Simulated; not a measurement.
# Gradients around a point defect in KCl with Rb replacing K

Defect: Rb replacing K, neutral cell, 32 atoms; a supercell of KCl (CsCl type, Pm-3m) built from a computed structure from the Materials Project (it need not be an observed phase), with the ions relaxed around the defect (PBE).

Space group Fm-3m (No. 225); a = 15.3568 Å.

```csv
site,Wyckoff,site symmetry,x,y,z
Rb,4a,m-3m,0.0000,0.0000,0.0000
K2,24d,m.mm,0.0000,0.2500,0.2500
K5,8c,-43m,0.2500,0.2500,0.2500
K8,24e,4m.m,0.2510,0.5000,0.5000
K12,4b,m-3m,0.5000,0.5000,0.5000
Cl17,32f,.3m,0.1265,0.1265,0.1265
Cl21,32f,.3m,0.3753,0.3753,0.3753
```

One atom of each set is listed; the run and its k-mesh use a cell of 32 atoms with edges of 10.86, 10.86, 10.86 Å.

Level of theory: DFT, PBE, plane waves and PAW, scalar-relativistic, 420 eV cutoff, Γ-centred 2×2×2 k-points, Fermi–Dirac smearing 0.01 eV.

C_Q = eQV_zz/h, which is 24.18 MHz for Q = 1 b and V_zz = 10²¹ V/m²; η = (V_xx − V_yy)/V_zz.

Moments used: Q(85Rb) = 276.0 mb; Q(35Cl) = -81.12 mb; Q(39K) = 60.30 mb.

(1) What gradients do the nuclei at and around the defect feel?

Answers

(1) The run is not spin-polarised.

```csv
site,atoms alike,distance (Å),to the next image (Å),V_zz (10²¹ V/m²),η,C_Q (MHz)
Rb,1,0.00,10.86,0.00,–,0
Cl17,8,3.36,8.34,-0.33,0.00,0.640
K8,6,3.85,8.58,0.081,0.00,0.118
K2,6,5.43,5.43,-0.064,0.65,-0.093
Cl21,8,6.37,6.37,-0.080,0.00,0.156
K5,2,6.65,6.65,0.00,–,0
K12,1,7.68,7.68,0.00,–,0
```

In the pure host every site is cubic and has no gradient, so all of these come from the defect and its images.

The impurity has 8 Cl at 3.36 Å.

The defect repeats with the cell of 32 atoms, so it feels its images. K2, Cl21, K5 and K12 lie about as near to a second image as to the first, so V_zz and η there (zeros too) aren't those beside a lone defect. The relaxation keeps the site symmetry m-3m of the start, so the impurity can't leave its site; a start off the site could end lower. Without spin–orbit coupling (the program notes it for Rb) the gradients can shift by some per cent, and by up to a factor of two, as the program warns.

The relaxation (3 steps) took 91 s of wall time (91 s of CPU time) and 1.3 GiB at its peak, on 1 thread of Arm Neoverse V2 (aarch64; 32 cores open to the job, memory cap 3.0 GiB, no GPU), a shared host with a load of 0.7 a core.
